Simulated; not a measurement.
# Band transport in SnS

These are results of DFT PBEsol, scalar-relativistic, plane waves, PAW, not measurements. Cutoff 420 eV, 8×8×8 k-points (Γ-centred), Gaussian smearing of 0.02 eV. No spin polarisation.

Relaxed structure:
```
CELL_PARAMETERS angstrom
0.00000 2.86970 2.86970
2.86970 0.00000 2.86970
2.86970 2.86970 0.00000
ATOMIC_POSITIONS crystal
Sn 0.50000 0.50000 0.50000
S 0.00000 0.00000 0.00000
```

Spin–orbit coupling is left out, which matters for heavy elements.

Constant relaxation time and rigid bands. The levels are interpolated over the whole zone and filled by a Fermi function at the stated temperature, with the chemical potential set by the electron count. The Kohn–Sham gap on the mesh is 0.70 eV and isn't corrected.

Question: Give the Drude plasma energies, the density of states at the chemical potential and σ/τ at 300 K.

Answer:
```json
{
 "Plasma energy xx, yy, zz": "0.78, 0.78, 0.78 eV",
 "Density of states (thermally broadened)": "0.03 states/eV/cell",
 "Conductivity over τ, xx, yy, zz": "0.1, 0.1, 0.1 ×10²⁰ (Ω·m·s)⁻¹"
}
```

Question: And the Seebeck coefficient (μV/K)?

Answer:
```csv
T (K),Sxx,Syy,Szz
300,-5.8,-5.8,-5.8
600,-6.3,-6.3,-6.3
900,-1.3,-1.3,-1.3
```

This rock-salt form isn't the usual stable structure of the compound.

Cost: 1 run of about 2.4 core-minutes, on Arm Neoverse V2 (shared hosts).